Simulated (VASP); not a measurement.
Input of a VASP 6.6.1 run:

The input INCAR:

```
ALGO     = Fast           # electronic algorithm
EDIFF    = 1E-6           # SCF threshold, eV
ENCUT    = 520            # plane-wave cutoff, eV
GGA      = PE             # functional
ISIF     = 2              # what is computed and relaxed
ISMEAR   = -1             # smearing method
LASPH    = True           # aspherical terms in the spheres
LCHARG   = False          # write CHGCAR
LREAL    = Auto         
LWAVE    = False          # write WAVECAR
NBANDS   = 121            # bands
NELM     = 60             # most SCF steps
PREC     = Accurate       # precision mode
SIGMA    = 0.01           # smearing width, eV
```

File KPOINTS:

```
k-points
0
Gamma
  3 3 3
```

Contents of POSCAR:

```
ZrPb7O16
1.0
    0.0000000000      5.1400000000      5.1400000000
    5.1400000000      0.0000000000      5.1400000000
    5.1400000000      5.1400000000      0.0000000000
Zr Pb O
1 7 16
Direct
    0.0000000000      0.0000000000      0.0000000000
    0.0000000000      0.0000000000      0.5000000000
    0.0000000000      0.5000000000      0.0000000000
    0.0000000000      0.5000000000      0.5000000000
    0.5000000000      0.0000000000      0.0000000000
    0.5000000000      0.0000000000      0.5000000000
    0.5000000000      0.5000000000      0.0000000000
    0.5000000000      0.5000000000      0.5000000000
    0.1221648712      0.1221648712      0.1221648712
    0.1221648712      0.1221648712      0.6335053865
    0.1221648712      0.6335053865      0.1221648712
    0.1225593127      0.6258135624      0.6258135624
    0.6335053865      0.1221648712      0.1221648712
    0.6258135624      0.1225593127      0.6258135624
    0.6258135624      0.6258135624      0.1225593127
    0.6258135624      0.6258135624      0.6258135624
    0.3741864376      0.3741864376      0.3741864376
    0.3741864376      0.3741864376      0.8774406873
    0.3741864376      0.8774406873      0.3741864376
    0.3664946135      0.8778351288      0.8778351288
    0.8774406873      0.3741864376      0.3741864376
    0.8778351288      0.3664946135      0.8778351288
    0.8778351288      0.8778351288      0.3664946135
    0.8778351288      0.8778351288      0.8778351288
```

Potentials or basis: VASP PAW PBE potentials, release 64 (Zr_sv, Pb_d, O).

The run is started by

```bash
$ cat potpaw_PBE.64/Zr_sv/POTCAR potpaw_PBE.64/Pb_d/POTCAR potpaw_PBE.64/O/POTCAR > POTCAR
$ mpirun -np 1 vasp_std > vasp.out
```

What does it give for the pressure?

26.4 GPa.

What does it give for the largest force?

0.043 eV/Å.

Forces in eV/Å, atoms in the order of the input:
```
Zr   0.000  0.000  0.000
Pb   0.000  0.000  0.000
Pb   0.000  0.000  0.000
Pb   0.000  0.000  0.000
Pb   0.000  0.000  0.000
Pb   0.000  0.000  0.000
Pb   0.000  0.000  0.000
Pb   0.000  0.000  0.000
O    0.000  0.000  0.000
O    0.000  0.000  0.000
O    0.000  0.000  0.000
O   -0.025  0.025  0.025
O    0.000  0.000  0.000
O    0.025 -0.025  0.025
O    0.025  0.025 -0.025
O   -0.025 -0.025 -0.025
O    0.025  0.025  0.025
O   -0.025 -0.025  0.025
O   -0.025  0.025 -0.025
O    0.000  0.000  0.000
O    0.025 -0.025 -0.025
O    0.000  0.000  0.000
O    0.000  0.000  0.000
O    0.000  0.000  0.000
```

Caveat: so large a pressure means that the cell lies far from this level's equilibrium, or that cutoff or potentials fall short. Spin-orbit coupling is left out, which matters for the levels of Pb.

Run time: the PBE single point behind this (24 atoms in its input) took 7.2 min (wall time) on one MPI rank of AMD EPYC 9R45 (Zen 5). The host was shared, so the time is rough.
